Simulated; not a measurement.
Crystal: TlNi2S2.

```xyz
5
Lattice="-1.8960 1.8960 6.3850 1.8960 -1.8960 6.3850 1.8960 1.8960 -6.3850" Properties=species:S:1:pos:R:3 pbc="T T T"
Tl    0.0000    0.0000    0.0000
Ni    1.8960    0.0000    3.1925
Ni    0.0000    1.8960    3.1925
S     0.0000    0.0000    8.1728
S     0.0000    0.0000    4.5972
```

Base run:

| Quantity | Value |
| --- | --- |
| Program | unnamed code |
| Functional | PBEsol |
| Potentials or basis | built-in PAW |
| Cutoff | 420 eV |
| Density cutoff | 1680 eV |
| k mesh | 10 × 10 × 10 |
| Occupations | fermi-dirac, width 0.05 eV |
| Spin | collinear spin, ferromagnetic start |
| Starting moments | [0.0, 1.0, 1.0, 0.0, 0.0] μB |

Its results: band gap on the k mesh none (metal or under the smearing width); pressure -8.8 GPa; net moment 1.30 μB per cell; site moments Tl +0.01; Ni +0.52; S +0.09 μB; largest force 1.844 eV/Å.

Question: The run is repeated on the same cell with these changes: functional from PBEsol to r2SCAN; cutoff from 420 eV to 500 eV; density cutoff from 1680 eV to 2000 eV. What comes out?

Answer: Band gap on the k mesh none (metal or under the smearing width); pressure -3.6 GPa; net moment 2.91 μB per cell; site moments Tl +0.03; Ni +1.13; S +0.26 μB; largest force 1.454 eV/Å.

Caveats: the PAW data sets come from PBE, with cores solved anew for the run's functional, which leaves a small shift of forces and pressure; forces of over 1 eV/Å show positions far from the minimum, so gaps and moduli don't describe the material at rest; the magnetic or orbital state may not be the lowest (some runs).

Not every run made on this cell is shown here.

Wall time of the runs with 5 atoms in the input: PBEsol single point, 34 s on 2 threads of Arm Neoverse V2; r2SCAN band structure, 2.6 min on 2 threads of Arm Neoverse V1. Launch command: `dft run input.yaml --threads 2 --pin off --max-ram 5632MiB --backend cpu --events-out ev --progress --plain --runs-dir out`. This isn't a like-for-like benchmark. The hosts were shared with other jobs. The program was a development build.
